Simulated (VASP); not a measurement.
# LuH2 (Fm-3m) in VASP: a series of runs

The runs below take LuH2 through single point, relaxation of cell and atoms, with PBE.

Everything below comes from runs of VASP 6.6.1. Logs are shortened: lines on timing, memory, paths and dates and some standing lists are left out, and cuts for length are marked.

## Step 1: Starting point

Symmetry: Fm-3m, No. 225, cubic system. The conventional cell has a = 5.020 Å, b = 5.020 Å, c = 5.020 Å, α = 90.00°, β = 90.00°, γ = 90.00°. Lu (site symmetry m-3m) has 8 H at 2.17 Å as nearest neighbours. Around H (site symmetry -43m) lie 4 Lu at 2.17 Å.

## Step 2: Single point, PBE

The input, INCAR:

```
  ALGO = Normal
  EDIFF = 1E-6
  ENCUT = 520
  GGA = PE
  ISIF = 2
  ISMEAR = -1
  LASPH = True
  LCHARG = False
  LREAL = False
  LWAVE = False
  NBANDS = 20
  NELM = 60
  PREC = Accurate
  SIGMA = 0.1
```

The input, KPOINTS:

```
k-points
0
Gamma
  12 12 12
```

The input, POSCAR:

```
LuH2
1.0
    0.0000000000      2.5099261082      2.5099261082
    2.5099261082      0.0000000000      2.5099261082
    2.5099261082      2.5099261082      0.0000000000
Lu H
1 2
Direct
    0.0000000000      0.0000000000      0.0000000000
    0.2500000000      0.2500000000      0.2500000000
    0.7500000000      0.7500000000      0.7500000000
```

Potentials or basis: VASP PAW PBE potentials, release 64 (Lu, H).

Started as:

```sh
$ cat potpaw_PBE.64/Lu/POTCAR potpaw_PBE.64/H/POTCAR > POTCAR
$ mpirun -np 1 vasp_std > vasp.out
```

OUTCAR:

```text
EDIFF = 1E-6
   ENCUT = 520
   GGA = PE
   ISIF = 2
   ISMEAR = -1
   LASPH = True
   LREAL = False
   NELM = 60
   PREC = Accurate

 ion  position               nearest neighbor table
   1  0.000  0.000  0.000-   3 2.17   3 2.17   3 2.17   2 2.17   3 2.17   2 2.17   2 2.17   2 2.17

   2  0.250  0.250  0.250-   1 2.17   1 2.17   1 2.17   1 2.17
   3  0.750  0.750  0.750-   1 2.17   1 2.17   1 2.17   1 2.17

  LATTYP: Found a face centered cubic cell.
 ALAT       =     5.0198522164

  Lattice vectors:

 A1 = (   0.0000000000,   2.5099261082,   2.5099261082)
 A2 = (   2.5099261082,   0.0000000000,   2.5099261082)
 A3 = (   2.5099261082,   2.5099261082,   0.0000000000)

Analysis of symmetry for initial positions (statically):
=====================================================================
 Subroutine PRICEL returns:
 Original cell was already a primitive cell.

 Routine SETGRP: Setting up the symmetry group for a
 face centered cubic supercell.

 Subroutine GETGRP returns: Found 48 space group operations
 (whereof 48 operations were pure point group operations)
 out of a pool of 48 trial point group operations.

The static configuration has the point symmetry O_h .

Analysis of symmetry for dynamics (positions and initial velocities):
=====================================================================
 Subroutine PRICEL returns:
 Original cell was already a primitive cell.

 Routine SETGRP: Setting up the symmetry group for a
 face centered cubic supercell.

 Subroutine GETGRP returns: Found 48 space group operations
 (whereof 48 operations were pure point group operations)
 out of a pool of 48 trial point group operations.

The dynamic configuration has the point symmetry O_h .

 Subroutine INISYM returns: Found 48 space group operations
 (whereof 48 operations are pure point group operations),
 and found     1 'primitive' translations

----------------------------------------------------------------------------------------

                                     Primitive cell

  volume of cell :      31.6237

  direct lattice vectors                    reciprocal lattice vectors
     0.000000000  2.509926108  2.509926108    -0.199209052  0.199209052  0.199209052
     2.509926108  0.000000000  2.509926108     0.199209052 -0.199209052  0.199209052
     2.509926108  2.509926108  0.000000000     0.199209052  0.199209052 -0.199209052

  length of vectors
[... 83 lines left out ...]
   NELM   =     60;   NELMIN=  2; NELMDL= -5     # of ELM steps
   EDIFF  = 0.1E-05   stopping-criterion for ELM
   LREAL  =      F    real-space projection
   EDIFFG = 0.1E-04   stopping-criterion for IOM
   NSW    =      0    number of steps for IOM
   IBRION =     -1    ionic relax: 0-MD 1-quasi-New 2-CG
   NFREE  =      0    steps in history (QN), initial steepest desc. (CG)
   ISIF   =      2    stress and relaxation
   ISYM   =      2    0-nonsym 1-usesym 2-fastsym
   POTIM  = 0.5000    time-step for ionic-motion
   TEBEG  =    0.0;   TEEND  =   0.0 temperature during run
   PSTRESS=    0.0 pullay stress
   NELECT =      27.0000    total number of electrons
   NUPDOWN=      -1.0000    fix difference up-down
   EMIN   =  10.00;   EMAX   =-10.00  energy-range for DOS
   EFERMI =   0.00;   METHOD = LEGACY
   ISMEAR =    -1;   SIGMA  =   0.10  broadening in eV -4-tet -1-fermi 0-gaus
   EFERMI_NEDOS =   21; number of points for ismear=-14 and -15
   IALGO  =     38    algorithm
   IMIX   =      4    mixing-type and parameters
     AMIX     =   0.40;   BMIX     =  1.00
     AMIX_MAG =   1.60;   BMIX_MAG =  1.00
  volume/ion in A,a.u.               =      10.54        71.14
  Fermi-wavevector in a.u.,A,eV,Ry     =   1.553073  2.934882 32.817731  2.412035
  Thomas-Fermi vector in A             =   2.657356
   LORBIT       =      0    0 simple, 1 ext, 2 COOP (PROOUT), +10 PAW based schemes
   GGA     = PE    functional components
   LHFCALC =     F    Hartree Fock is set to
   AEXX    =    0.0000 exact exchange contribution
   IVDW    =     0    specifies the selected vdW correction
   LEPSILON=     F    determine dielectric tensor
   LRPA    =     F    only Hartree local field effects (RPA)
 non-spin polarized calculation
  energy-cutoff  :      520.00
  volume of cell :       31.62
 maximum number of plane-waves:       881
   NGX = 13   NGY = 13   NGZ = 13

 number of electron      27.0000001 magnetization

 Free energy of the ion-electron system (eV)
  ---------------------------------------------------
  ext. energy  EPLUGINS =         0.00000000
  ---------------------------------------------------
  free energy    TOTEN  =       -13.26438213 eV

  energy without entropy =      -13.24723863  energy(sigma->0) =      -13.25581038

 E-fermi :   2.7293     XC(G=0): -11.0762

 val. band max:        2.6393467523   @ k =   0.5000   0.2500   0.0833
 cond. band min:       2.9115609702   @ k =  -0.2500   0.2500   0.0833
 fundamental gap:      0.2722142180
 Fermi energy:         2.7293289385

 k-point     1 :       0.0000    0.0000    0.0000
  band No.  band energies     occupation
      1     -53.4527      2.00000
      2     -23.9651      2.00000
      3     -23.9651      2.00000
      4     -23.9651      2.00000
      5      -6.6296      2.00000
      6      -2.5337      2.00000
[... 541 lines left out ...]
     19      10.0079      0.00000
     20      12.4689      0.00000

 [... further k-points ...]

------------------------ aborting loop because EDIFF is reached ----------------------------------------

  FORCE on cell =-STRESS in cart. coord.  units (eV):
  Direction    XX          YY          ZZ          XY          YZ          ZX
  --------------------------------------------------------------------------------------
  -------------------------------------------------------------------------------------
  Total        0.0346833      0.0346833      0.0346833     -0.0000000      0.0000000      0.0000000
  in kB        1.7571873      1.7571873      1.7571873     -0.0000000      0.0000000      0.0000000
  external PRESSURE =       1.7571873 kB  Pullay stress =       0.0000000 kB

 VOLUME and BASIS-vectors are now :
 -----------------------------------------------------------------------------
  energy-cutoff  :      520.00
  volume of cell :       31.62
      direct lattice vectors                 reciprocal lattice vectors
     0.000000000  2.509926108  2.509926108    -0.199209052  0.199209052  0.199209052
     2.509926108  0.000000000  2.509926108     0.199209052 -0.199209052  0.199209052
     2.509926108  2.509926108  0.000000000     0.199209052  0.199209052 -0.199209052

 POSITION                                       TOTAL-FORCE (eV/Angst)
 -----------------------------------------------------------------------------------
      0.00000      0.00000      0.00000        -0.000000      0.000000      0.000000
      1.25496      1.25496      1.25496        -0.000000      0.000000      0.000000
      3.76489      3.76489      3.76489         0.000000     -0.000000     -0.000000
 -----------------------------------------------------------------------------------
    total drift:                               -0.000000     -0.000000     -0.000000

  FREE ENERGIE OF THE ION-ELECTRON SYSTEM (eV)
  ---------------------------------------------------
  free  energy   TOTEN  =       -13.2643821310 eV

  energy  without entropy=      -13.2472386296  energy(sigma->0) =      -13.25581038
```

OSZICAR:

```text
N       E                     dE             d eps       ncg     rms          rms(c)
DAV:   1     0.997896880008E+02    0.99790E+02   -0.10970E+04  3700   0.444E+03
DAV:   2    -0.603136189822E+01   -0.10582E+03   -0.10259E+03  3156   0.425E+02
DAV:   3    -0.138273461961E+02   -0.77960E+01   -0.77250E+01  3304   0.794E+01
DAV:   4    -0.140731037912E+02   -0.24576E+00   -0.24480E+00  4100   0.123E+01
DAV:   5    -0.140781430007E+02   -0.50392E-02   -0.50385E-02  3452   0.161E+00    0.720E+00
DAV:   6    -0.134424192321E+02    0.63572E+00   -0.76260E-01  4572   0.215E+01    0.362E+00
DAV:   7    -0.132611497481E+02    0.18127E+00   -0.35264E-01  4608   0.833E+00    0.612E-01
DAV:   8    -0.132636273797E+02   -0.24776E-02   -0.61786E-02  3764   0.185E+00    0.252E-01
DAV:   9    -0.132643726301E+02   -0.74525E-03   -0.20408E-03  4688   0.844E-01    0.479E-02
DAV:  10    -0.132643605375E+02    0.12093E-04   -0.26555E-04  4576   0.362E-01    0.365E-02
DAV:  11    -0.132643820832E+02   -0.21546E-04   -0.46945E-05  4328   0.844E-02    0.982E-03
DAV:  12    -0.132643821310E+02   -0.47828E-07   -0.45373E-06  4400   0.459E-02
   1 F= -.13264382E+02 E0= -.13255810E+02  d E =-.171435E-01
```

stdout:

```text
POSCAR found type information on POSCAR LuH
 POSCAR found :  2 types and       3 ions
 scaLAPACK will be used
 LDA part: xc-table for (Slater+PW92), standard interpolation
 POSCAR, INCAR and KPOINTS ok, starting setup
 FFT: planning ... GRIDC
 FFT: planning ... GRID_SOFT
 FFT: planning ... GRID
 WAVECAR not read
 entering main loop
```

It took 31 s on 1 thread of Intel Xeon Platinum 8559C (Emerald Rapids), shared host; peak memory 0.2 GiB.

What came out:

* Free energy: -13.2644 eV
* Pressure: 0.2 GPa
* Band gap on the k mesh: none (metal or under the smearing width)

Levels at points of the mesh, in eV from the Fermi level:
```tsv
k point	band 9	band 10	band 11	band 12	band 13	band 14	band 15	band 16	band 17	band 18
(0.00, 0.00, 0.00)	-4.94	-4.87	-4.87	-4.87	-0.62	1.42	1.42	1.42	4.25	4.25
(0.50, 0.00, 0.00)	-4.92	-4.89	-4.89	-4.87	-3.95	1.48	1.48	4.86	5.78	5.78
(0.50, 0.50, 0.00)	-4.93	-4.91	-4.90	-4.90	-4.02	-2.33	5.98	6.08	6.08	6.59
```

The run has no spin-orbit coupling, so splittings on Lu are missing.

## Step 3: Relaxation of cell and atoms, PBE

This run uses another cell than the first one, of 10.32 Å³/atom, 0.979 times its volume.

The input, INCAR:

```
ALGO = Normal
EDIFF = 1E-6
EDIFFG = -0.01
ENCUT = 600
GGA = PE
IBRION = 2
ISIF = 3
ISMEAR = -1
LASPH = T
LCHARG = F
LREAL = F
LWAVE = F
NELM = 60
NSW = 100
PREC = Accurate
SIGMA = 0.1
```

KPOINTS is that of step 2.

The input, POSCAR:

```
LuH2
1.0
    0.0000000000      2.4921880000      2.4921880000
    2.4921880000      0.0000000000      2.4921880000
    2.4921880000      2.4921880000      0.0000000000
Lu H
1 2
Direct
    0.0000000000      0.0000000000      0.0000000000
    0.2500000000      0.2500000000      0.2500000000
    0.7500000000      0.7500000000      0.7500000000
```

Potentials or basis: VASP PAW PBE potentials, release 64 (Lu, H).

Started as:

```sh
$ cat potpaw_PBE.64/Lu/POTCAR potpaw_PBE.64/H/POTCAR > POTCAR
$ mpirun -np 1 vasp_std > vasp.out
```

OUTCAR:

```text
EDIFF = 1E-6
   EDIFFG = -0.01
   ENCUT = 600
   GGA = PE
   IBRION = 2
   ISIF = 3
   ISMEAR = -1
   LASPH = T
   LREAL = F
   NELM = 60
   NSW = 100
   PREC = Accurate

 ion  position               nearest neighbor table
   1  0.000  0.000  0.000-   3 2.16   3 2.16   3 2.16   2 2.16   2 2.16   2 2.16   3 2.16   2 2.16

   2  0.250  0.250  0.250-   1 2.16   1 2.16   1 2.16   1 2.16
   3  0.750  0.750  0.750-   1 2.16   1 2.16   1 2.16   1 2.16

  LATTYP: Found a face centered cubic cell.
 ALAT       =     4.9843760000

  Lattice vectors:

 A1 = (   0.0000000000,   2.4921880000,   2.4921880000)
 A2 = (   2.4921880000,   0.0000000000,   2.4921880000)
 A3 = (   2.4921880000,   2.4921880000,   0.0000000000)

Analysis of symmetry for initial positions (statically):
=====================================================================
[... 259 lines left out ...]

 E-fermi :   2.7115     XC(G=0): -11.0503

 val. band max:        2.6219665035   @ k =   0.5000   0.2500   0.0833
 cond. band min:       2.8927795605   @ k =  -0.2500   0.2500   0.0833
 fundamental gap:      0.2708130570
 Fermi energy:         2.7115323743

 k-point     1 :       0.0000    0.0000    0.0000
  band No.  band energies     occupation
      1     -53.4893      2.00000
      2     -24.0035      2.00000
      3     -24.0035      2.00000
      4     -24.0035      2.00000
      5      -6.6275      2.00000
      6      -2.5630      2.00000
[... 457 lines left out ...]
      4     -24.0745      2.00000
      5      -3.5172      2.00000
      6      -2.5473      2.00000
[... 9 lines left out ...]
     16       7.8811      0.00000
     17       7.9242      0.00000

 [... further k-points ...]

------------------------ aborting loop because EDIFF is reached ----------------------------------------

  FORCE on cell =-STRESS in cart. coord.  units (eV):
  Direction    XX          YY          ZZ          XY          YZ          ZX
  --------------------------------------------------------------------------------------
  -------------------------------------------------------------------------------------
  Total       -0.0111666     -0.0111666     -0.0111666      0.0000000      0.0000000     -0.0000000
  in kB       -0.5627376     -0.5627376     -0.5627376      0.0000000      0.0000000     -0.0000000
  external PRESSURE =      -0.5627376 kB  Pullay stress =       0.0000000 kB
[... 18 lines left out ...]
  FREE ENERGIE OF THE ION-ELECTRON SYSTEM (eV)
  ---------------------------------------------------
  free  energy   TOTEN  =       -13.2653620652 eV

  energy  without entropy=      -13.2481319547  energy(sigma->0) =      -13.25674701

 reached required accuracy - stopping structural energy minimisation
```

OSZICAR:

```text
N       E                     dE             d eps       ncg     rms          rms(c)
DAV:   1     0.961759916722E+02    0.96176E+02   -0.12363E+04  3000   0.571E+03
DAV:   2    -0.751533543380E+01   -0.10369E+03   -0.10194E+03  2534   0.395E+02
DAV:   3    -0.138203571167E+02   -0.63050E+01   -0.62648E+01  3036   0.836E+01
[... 25 lines left out ...]
DAV:   3    -0.132646347035E+02    0.13257E-02   -0.75427E-03  3801   0.838E-01    0.667E-02
DAV:   4    -0.132649837189E+02   -0.34902E-03   -0.93349E-04  4506   0.596E-01    0.563E-02
DAV:   5    -0.132653494486E+02   -0.36573E-03   -0.72017E-04  4703   0.311E-01    0.166E-02
DAV:   6    -0.132653593524E+02   -0.99038E-05   -0.28958E-05  3783   0.839E-02    0.800E-03
DAV:   7    -0.132653621662E+02   -0.28138E-05   -0.77495E-06  3830   0.301E-02    0.254E-03
DAV:   8    -0.132653620652E+02    0.10101E-06   -0.45417E-07  1871   0.148E-02
   3 F= -.13265362E+02 E0= -.13256747E+02  d E =-.611359E-02
```

CONTCAR:

```text
LuH2
   1.00000000000000
    -0.0000000000000000    2.5143821354129008    2.5143821354129008
     2.5143821354129008   -0.0000000000000000    2.5143821354129008
     2.5143821354129008    2.5143821354129008   -0.0000000000000000
  Lu              H
     1     2
Direct
     0.0000000000000000    0.0000000000000000    0.0000000000000000
     0.2500000000000000    0.2500000000000000    0.2500000000000000
     0.7500000000000000    0.7500000000000000    0.7500000000000000

  0.00000000E+00  0.00000000E+00  0.00000000E+00
  0.00000000E+00  0.00000000E+00  0.00000000E+00
  0.00000000E+00  0.00000000E+00  0.00000000E+00
```

Run time: 85 s. Hardware: 1 thread of Intel Xeon Platinum 8559C (Emerald Rapids), shared host; peak memory 0.21 GiB.

Results:

| Item | Value |
| --- | --- |
| Free energy | -13.2654 eV |
| Relaxed volume | 10.60 Å³/atom |
| Relaxed cell | a = 3.556 Å, b = 3.556 Å, c = 3.556 Å, α = 60.00°, β = 60.00°, γ = 60.00° |
| Space group after relaxing (to 0.05 Å) | Fm-3m (No. 225) |
| Energy gained by relaxing | 2.0 meV/atom |
| Ionic steps | 3 |
| Pressure after relaxing | -0.1 GPa |
| Band gap on the k mesh | none (metal or under the smearing width) |

Step by step:
| step | energy change (eV) | largest force (eV/Å) | pressure (GPa) | volume (Å³) |
| --- | --- | --- | --- | --- |
| 1 | 0.0000 | 0.0000 | 2.43 | 30.96 |
| 2 | -0.0060 | 0.0000 | 0.34 | 31.67 |
| 3 | -0.0061 | 0.0000 | -0.06 | 31.79 |

Final structure:
```xyz
3
Lattice="0.0000 2.5144 2.5144 2.5144 0.0000 2.5144 2.5144 2.5144 0.0000" Properties=species:S:1:pos:R:3 pbc="T T T"
Lu    0.0000    0.0000    0.0000
H     1.2572    1.2572    1.2572
H     3.7716    3.7716    3.7716
```

The run has no spin-orbit coupling, so splittings on Lu are missing. PBE usually gives volumes a little too large and moduli too small.
